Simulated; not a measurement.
All numbers below come from an electronic-structure code, DFT PBE, scalar-relativistic, plane waves, PAW.

Levels along Γ–X–M–Γ–Z–R–A–Z | X–R | M–A, in eV from a zero inside the gap, sorted by energy at each point. Points in fractions of the primitive reciprocal vectors: Γ (0.000 0.000 0.000), X (0.000 0.500 0.000), M (0.500 0.500 0.000), Z (0.000 0.000 0.500), R (0.000 0.500 0.500), A (0.500 0.500 0.500).
```
point  k (1/Å, with 2π)  band 33  band 34  band 35  band 36  band 37  band 38  band 39
    Γ             0.000    -1.99    -0.27    -0.20    -0.20     0.20     2.80     2.87
    -             0.346    -2.12    -1.72    -0.91    -0.34     1.80     3.09     4.27
    X             0.692    -2.14    -2.13    -1.32    -0.61     2.75     3.27     4.81
    -             1.038    -2.07    -1.98    -1.86    -1.49     3.26     3.38     3.59
    M             1.385    -2.08    -1.90    -1.90    -1.74     2.63     2.78     2.89
    -             1.874    -2.36    -2.15    -1.20    -1.16     2.68     3.44     4.09
    Γ             2.364    -1.99    -0.27    -0.20    -0.20     0.20     2.80     2.87
    -             2.609    -1.82    -1.49    -0.49    -0.49     1.50     2.92     3.05
    Z             2.855    -1.54    -1.54    -0.87    -0.87     2.70     2.74     3.39
    -             3.201    -1.42    -1.32    -1.05    -0.73     2.20     2.64     4.60
    R             3.547    -1.30    -0.97    -0.90    -0.58     1.41     2.12     5.40
    -             3.893    -2.30    -1.88    -1.40    -1.33     2.79     3.41     4.78
    A             4.239    -2.31    -2.31    -2.30    -2.14     4.05     4.05     4.49
    -             4.729    -2.32    -1.99    -1.03    -0.89     2.84     3.16     5.11
    Z             5.218    -1.54    -1.54    -0.87    -0.87     2.70     2.74     3.39
    X             5.218    -2.14    -2.13    -1.32    -0.61     2.75     3.27     4.81
    -             5.464    -1.56    -1.49    -1.31    -0.59     2.08     2.70     5.04
    R             5.710    -1.30    -0.97    -0.90    -0.58     1.41     2.12     5.40
    M             5.710    -2.08    -1.90    -1.90    -1.74     2.63     2.78     2.89
    -             5.955    -2.19    -2.11    -2.11    -1.95     3.37     3.40     3.40
    A             6.201    -2.31    -2.31    -2.30    -2.14     4.05     4.05     4.49
```

The cell has space group P-4m2, 4 atoms and 72 electrons in the valence of the PAW potentials, and holds 3 elements, among them Cd; it is relaxed at this level.

Cutoff 420 eV, k mesh 8×8×6. No spin polarisation.

Q: Which material gives these bands?

A: Cd2TeSe, conventional cell a = 4.538 Å, b = 4.538 Å, c = 6.393 Å, α = 90.00°, β = 90.00°, γ = 90.00°. Other compounds weren't ruled out.

Spin-orbit coupling is left out, which matters for the bands of heavy elements.

It was relaxed from a Materials Project cell.

Wall times with 4 atoms in the input, where recorded: PBE cell relaxation, 2.3 min; PBE single point, 2.8 min. They ran on one thread of Arm Neoverse V2. Launch command: `dft run input.yaml --threads 1 --pin off --max-ram 2560MiB --backend cpu --events-out ev --progress --plain --runs-dir out`. This isn't a like-for-like benchmark. The hosts were shared, and the program was a development build.
